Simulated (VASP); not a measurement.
Set up this calculation in VASP 6.6.1, as the native input.

* Task: band structure
* Functional: LDA
* Potentials or basis: VASP PAW LDA potentials, release 64 (Pb_d, Hf_pv, O)
* Cutoff: 520 eV
* k mesh: 8 × 8 × 8
* Occupations: gaussian, width 0.02 eV
* Spin: no spin polarisation
* Ladder: gaps
* Further INCAR settings: ALGO = Fast; EDIFF = 1e-06; NBANDS = 29

The structure of HfPbO3 lies in POSCAR:

```
HfPbO3
1.0
    4.1554810000      0.0000000000      0.0000000000
    0.0000000000      4.1554810000      0.0000000000
    0.0000000000      0.0000000000      4.1554810000
Pb Hf O
1 1 3
Direct
    0.0000000000      0.0000000000      0.0000000000
    0.5000000000      0.5000000000      0.5000000000
    0.5000000000      0.5000000000      0.0000000000
    0.5000000000      0.0000000000      0.5000000000
    0.0000000000      0.5000000000      0.5000000000
```

The cell comes from a database or a generator and needn't be the stable form of this composition.

One way to write it, as run:

INCAR

```
  ALGO = Fast
  EDIFF = 1E-6
  ENCUT = 520
  GGA = CA
  ISIF = 2
  ISMEAR = 0
  KPAR = 2
  LASPH = T
  LCHARG = F
  LMAXMIX = 4
  LREAL = F
  LWAVE = F
  NBANDS = 29
  NELM = 80
  PREC = Accurate
  SIGMA = 0.02
```

KPOINTS

```
k-points
0
Gamma
  8 8 8
```

KPOINTS_OPT

```
path GXMGRX,MR
15
line-mode
reciprocal
 0.0000000000  0.0000000000  0.0000000000  G
 0.0000000000  0.5000000000  0.0000000000  X

 0.0000000000  0.5000000000  0.0000000000  X
 0.5000000000  0.5000000000  0.0000000000  M

 0.5000000000  0.5000000000  0.0000000000  M
 0.0000000000  0.0000000000  0.0000000000  G

 0.0000000000  0.0000000000  0.0000000000  G
 0.5000000000  0.5000000000  0.5000000000  R

 0.5000000000  0.5000000000  0.5000000000  R
 0.0000000000  0.5000000000  0.0000000000  X

 0.5000000000  0.5000000000  0.0000000000  M
 0.5000000000  0.5000000000  0.5000000000  R
```

Potentials or basis: VASP PAW LDA potentials, release 64 (Pb_d, Hf_pv, O).

Run with:

```console
$ cat potpaw_LDA.64/Pb_d/POTCAR potpaw_LDA.64/Hf_pv/POTCAR potpaw_LDA.64/O/POTCAR > POTCAR
$ mpirun -np 2 vasp_std > vasp.out
```

It gave:

```json
{
 "Pressure": "-9.9 GPa",
 "Band gap on the k mesh": "2.30 eV, indirect (least direct gap 2.36 eV)",
 "Band gap along the path": "2.30 eV, indirect (least direct gap 2.36 eV)"
}
```

Caveat: spin-orbit coupling is left out, which as a rule narrows the gap of such compounds by several tenths of an eV.

Run time: 110 s on 2 MPI ranks on Intel(R) Xeon(R) Platinum 8488C (Sapphire Rapids) (shared host), peak memory 0.23 GiB a rank.
